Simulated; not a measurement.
# BaTiO3 (P1): a series of runs, part 2 of 2

The steps go on from the part before.

**3. Single point, PBE**

The input, input.yaml:

```yaml
crystal:
  lattice:
    - [-3.80268156, -0.05658243, -0.02181512]
    - [-0.02191438, -0.03167986, -4.13033488]
    - [-0.11316485, -7.97351199, -0.06307272]
  atoms:
    - { symbol: Ba, position: [0.04486322, 0.90916552, 0.49511477] }
    - { symbol: Ba, position: [0.00814907, 0.9218096, 0.02441397] }
    - { symbol: Ti, position: [0.45719229, 0.52057169, 0.20538669] }
    - { symbol: Ti, position: [0.50231709, 0.47064326, 0.76225275] }
    - { symbol: O, position: [0.48144089, 0.03993233, 0.24039032] }
    - { symbol: O, position: [0.45628989, 0.07297889, 0.69356516] }
    - { symbol: O, position: [0.5380255, 0.54058565, 0.44980358] }
    - { symbol: O, position: [0.5290554, 0.55799572, 0.03050014] }
    - { symbol: O, position: [0.98202325, 0.45739828, 0.26038045] }
    - { symbol: O, position: [0.00064341, 0.50891906, 0.83819216] }
hamiltonian:
  xc: pbe
  pseudopotentials: { kind: paw }
kpoints:
  mp_grid: { grid: [7, 7, 4] }
scf:
  occupations: { method: fermi_dirac, width: 0.05 }
basis:
  ecutwfc: "600 eV"
output:
  forces: true
  stress: true
  eigenvalues: true
```

Potentials or basis: built-in PAW.

Run with:

```
$ dft run input.yaml --threads 4 --pin off --max-ram 11264MiB --backend cpu --events-out ev --progress --plain --runs-dir out
```

Log:

```text
Warning: RAYON_NUM_THREADS=4 ignored (pool sized by the plan → 4); use --threads N
Engine: dft, aarch64-unknown-linux-gnu
Pseudopotentials: kind: paw
Pseudopotential: Ba, paw, valence charge 10, recommended cutoff 420 eV (normal), Ba.paw
Pseudopotential: Ti, paw, valence charge 12, recommended cutoff 420 eV (normal), Ti.paw
Pseudopotential: O, paw, valence charge 6, recommended cutoff 420 eV (normal), O.paw
Functional definition: PBE
  parameter kappa = 0.804
  parameter beta = 0.06672455060314922
  exchange = pbe_x(kappa = kappa, mu = beta*pi^2/3)
  correlation = pbe_c(beta = beta)
Crystal: 10 atoms, lattice volume = 125.197 Å³
Basis set: ecut = 600 eV, 4179 PW (Γ), exchange–correlation on 64×72×128 points (8 copies of the dense FFT grid, shifted against one another)
Bands: 50, of which v1, the nominal top of the filled ones, is band 40 counted from 1 (39 counted from 0)
Symmetry: 1 space group operations
Space group: P1 (ITA 1), of the structure as read, at distance tolerance 5.0e-5 Å
k-points: 99 of 196 (time reversal used)
Non-local potential: Ba, projectors of the file, l = 0: 3, l = 1: 2, l = 2: 2, l = 3: 2
Non-local potential: Ti, projectors of the file, l = 0: 3, l = 1: 2, l = 2: 3, l = 3: 1
Non-local potential: O, projectors of the file, l = 0: 2, l = 1: 2, l = 2: 1
PAW form: soft (Blöchl's): semilocal exchange-correlation on the pseudo side does not see the compensation charge
PAW one-centre angular grid: Ba, 194 points (default); XC on 64 Gauss nodes
PAW one-centre angular grid: Ti, 590 points (default); XC on 64 Gauss nodes
PAW one-centre angular grid: O, 110 points (default); XC on 64 Gauss nodes
Initial density: superposition of atomic densities (neutral atoms: chi_scale 0, normalization atom), corrected by the library's trained network
Initial wavefunctions: pseudopotential atomic-orbital guess
Functional: x = pbe(κ = 0.804, μ = 0.2195149727645171), c = pbe(β = 0.06672455060314922)
SCF iter   1: F=—  HF=-20308.824449 eV  |F-HF|=—  |Δ(HF+E_count)|=         —  Δρ=1.04e-2  dr2=1.98e-1  ethr=1.77e-3  ⟨swp⟩=6.8  Hψ=21893  notcnv=0  defer=64
preconditioner: auto → Resta (q_TF=auto, 2.532 Å⁻¹)  ε∞=5.8  [insulator: Δε(μ)=0.430 eV  Ē_g=12.057 eV  σ=0.050 eV  W_gap=0.97  n_scr=38 (ndim 8)  ℏωp=26.5 eV  f_vac=0.004  D(μ)=0.05/eV (n_scr^D=0)  ε∞_Penn≈5.8]
SCF iter   2: F=—  HF=-20308.795833 eV  |F-HF|=—  |Δ(HF+E_count)|=   2.86e-2  Δρ=5.21e-3  dr2=5.97e-2  ethr=2.48e-4  ⟨swp⟩=2.0  Hψ=6338  notcnv=0  defer=370
SCF iter   3: F=—  HF=-20308.785078 eV  |F-HF|=—  |Δ(HF+E_count)|=   1.08e-2  Δρ=1.01e-3  dr2=2.10e-3  ethr=7.46e-5  ⟨swp⟩=2.6  Hψ=7711  notcnv=0  defer=370
SCF iter   4: F=—  HF=-20308.784834 eV  |F-HF|=—  |Δ(HF+E_count)|=   2.44e-4  Δρ=3.90e-4  dr2=2.51e-4  ethr=2.63e-6  ⟨swp⟩=2.1  Hψ=6739  notcnv=0  defer=271
automatic band count: iteration 4 solves 49 bands in place of 50: the levels show a gap, and the empty bands left out lie too high to hold charge; the band table lists the bands solved (type scf.n_extra_bands for more)
SCF iter   5: F=—  HF=-20308.784824 eV  |F-HF|=—  |Δ(HF+E_count)|=   9.64e-6  Δρ=1.28e-4  dr2=2.05e-5  ethr=3.14e-7  ⟨swp⟩=2.0  Hψ=7186  notcnv=0  defer=271
SCF iter   6: F=—  HF=-20308.784932 eV  |F-HF|=—  |Δ(HF+E_count)|=   1.08e-4  Δρ=3.76e-5  dr2=2.05e-6  ethr=2.56e-8  ⟨swp⟩=2.0  Hψ=7370  notcnv=0  defer=271
SCF iter   7: F=—  HF=-20308.784933 eV  |F-HF|=—  |Δ(HF+E_count)|=   1.04e-6  Δρ=1.24e-5  dr2=2.10e-7  ethr=2.56e-9  ⟨swp⟩=2.0  Hψ=7169  notcnv=0  defer=271
SCF iter   8: F=-20308.784933 eV  HF=-20308.784933 eV  |F-HF|=6.63e-9  |Δ(HF+E_count)|=   8.11e-8  Δρ=4.64e-6  dr2=2.46e-8  ethr=1.25e-10  ⟨swp⟩=10.9  Hψ=20138  notcnv=0
SCF 1 converged in 8 iterations: F = -20308.784933 eV  dr2 = 2.46e-8
SCF converged after 8 iterations
Free energy (F): -20308.784933 eV
Harris-Foulkes:  -20308.784933 eV  (|F-HF|=6.63e-9)
Internal energy: -20308.783403 eV  (E = F + TS)
E sigma→0 (E₀):  -20308.784168 eV
Entropy (-TS):   -0.001530 eV (-0.153 meV/atom)
Fermi energy:    12.008843 eV
--- Per-component energies (eV) ---
  E_band       = -249.463448
  E_kinetic    = 1974.196433
  E_local      = -4611.486677  (includes V_loc(G=0)·N_el)
  E_nonlocal   = 418.890414
  E_hartree    = 1849.160567
  E_xc         = -988.614818
  E_vxc        = -1100.018418  (∫ρ·V_xc dr)
  E_paw        = -13497.570933  (= ΣΔE_a)
  E_vpaw       = -629.368927  (= ΣTr[D̂ρ^β])
  E_aug_tail   = 0.003702  (compensation charges beyond the density's cutoff)
  E_ewald      = -5453.362090
  E_smearing   = -0.001530  (= −TS)
  E_closure    = 0.000000  (closes the sum)
  Σ components = -20308.784933   (vs F -20308.784933, Δ=0.00e0)
--- Forces (eV/Å), atoms counted from 1 ---
  atom   1  Ba     1.95117516     2.25049824    -1.87404084
  atom   2  Ba     0.61877927    -0.41720510    -5.83198471
  atom   3  Ti     2.25635588   -26.09477900     4.82834827
  atom   4  Ti    -0.10362886     2.10612375     0.50873835
  atom   5  O     -0.14898897     1.46666264     1.77323867
  atom   6  O     -1.67337846    -3.23747504     0.19386736
  atom   7  O      0.32234370    -5.66014943     0.52405213
  atom   8  O     -2.42805361    23.75326816    -0.74314080
  atom   9  O     -0.35363336     2.16935995    -0.87744284
  atom  10  O     -0.44091178     3.66362515     1.49841191
  max |Σ_I F_I| component: 7.07e-5 eV/Å
--- Stress (GPa, compression-positive) ---
       30.781533      -7.581625      -1.476013
       -7.581625      58.900902      -0.958808
       -1.476013      -0.958808      20.357555
  P = ⅓ Tr σ = 36.6800 GPa (366.800 kbar)
--- Band table (eV; the first three rows and the last of 99) ---
  k-point 0: bands = ["-46.5308", "-44.3540", "-22.9477", "-22.7785", "-22.7348", "-22.4520", "-20.4003", "-20.3280", "-14.2214", "-13.1936", "-7.3076", "-6.7241", "-6.4078", "-5.3567", "-4.5287", "-4.0787", "0.2436", "0.4633", "1.0276", "1.5729", "1.7224", "1.9321", "5.3697", "5.9171", "6.0945", "7.1931", "7.3266", "7.5328", "7.7399", "7.9265", "8.1978", "8.7100", "8.9705", "9.4260", "9.9354", "10.4206", "10.4840", "10.5545", "11.2537", "11.7406", "12.1818", "13.2544", "13.8649", "14.0365", "14.2090", "14.6692", "16.0002", "16.2590", "16.2979"]
  k-point 1: bands = ["-46.5308", "-44.3540", "-22.9477", "-22.7779", "-22.7346", "-22.4529", "-20.4003", "-20.3280", "-14.2191", "-13.1973", "-7.3023", "-6.6934", "-6.4250", "-5.3722", "-4.5313", "-4.0875", "0.2440", "0.4615", "1.0427", "1.5479", "1.7276", "1.9402", "5.3998", "5.9022", "6.1446", "7.1528", "7.3221", "7.4929", "7.8039", "7.9115", "8.2182", "8.7695", "8.9575", "9.3732", "9.9501", "10.3686", "10.4512", "10.5593", "11.2635", "11.7242", "12.1665", "13.2503", "13.8595", "14.0148", "14.2045", "14.6766", "15.9740", "16.3599", "16.5210"]
  k-point 2: bands = ["-46.5308", "-44.3540", "-22.9477", "-22.7773", "-22.7344", "-22.4538", "-20.4003", "-20.3280", "-14.2167", "-13.2011", "-7.2971", "-6.6569", "-6.4479", "-5.3879", "-4.5339", "-4.0964", "0.2445", "0.4597", "1.0589", "1.5232", "1.7315", "1.9480", "5.4300", "5.8910", "6.1917", "7.1288", "7.3252", "7.4279", "7.8697", "7.9161", "8.2125", "8.8624", "8.9211", "9.3256", "9.9633", "10.2725", "10.4543", "10.5625", "11.2728", "11.7072", "12.1507", "13.2535", "13.8602", "13.9921", "14.1917", "14.6933", "15.9808", "16.4487", "16.6119"]
  k-point 98: bands = ["-46.5288", "-44.3516", "-22.9504", "-22.8169", "-22.7556", "-22.4452", "-20.4842", "-20.3394", "-14.0035", "-12.9948", "-7.1337", "-6.8123", "-6.5796", "-4.9771", "-4.7230", "-4.2627", "0.1312", "0.4881", "0.7726", "1.3729", "1.6263", "1.8265", "5.2505", "5.5723", "6.1862", "6.7487", "7.0487", "7.3087", "7.7042", "7.7524", "8.0906", "8.5539", "9.0260", "9.3810", "9.6709", "9.9242", "10.5226", "10.9183", "11.2620", "11.5984", "12.6962", "12.9235", "13.5911", "13.9571", "14.7229", "15.3233", "16.1778", "16.5791", "17.0877"]
```

Wall time 26 s (4 threads of Arm Neoverse V2, shared host); peak memory 1 GiB.

What came out:

```yaml
Free_energy: -20308.7849 eV
Pressure: 36.7 GPa
Largest_force: 26.633 eV/Å
Band_gap_on_the_k_mesh: 0.33 eV, indirect (least direct gap 0.44 eV)
```

Forces on the atoms (eV/Å):
```
Ba    1.951   2.250  -1.874
Ba    0.619  -0.417  -5.832
Ti    2.256 -26.095   4.828
Ti   -0.104   2.106   0.509
O    -0.149   1.467   1.773
O    -1.673  -3.237   0.194
O     0.322  -5.660   0.524
O    -2.428  23.753  -0.743
O    -0.354   2.169  -0.877
O    -0.441   3.664   1.498
```

Caveat: the pressure on the cell as given is tens of GPa; odd divisions of the mesh miss points on the zone boundary, where band edges often lie, so the gap on the mesh can be too wide; spin-orbit coupling is left out, which moves the levels of the heavy elements; forces of over 1 eV/Å show positions far from the minimum, so gaps and moduli don't describe the material at rest. A k mesh can miss the band edges.
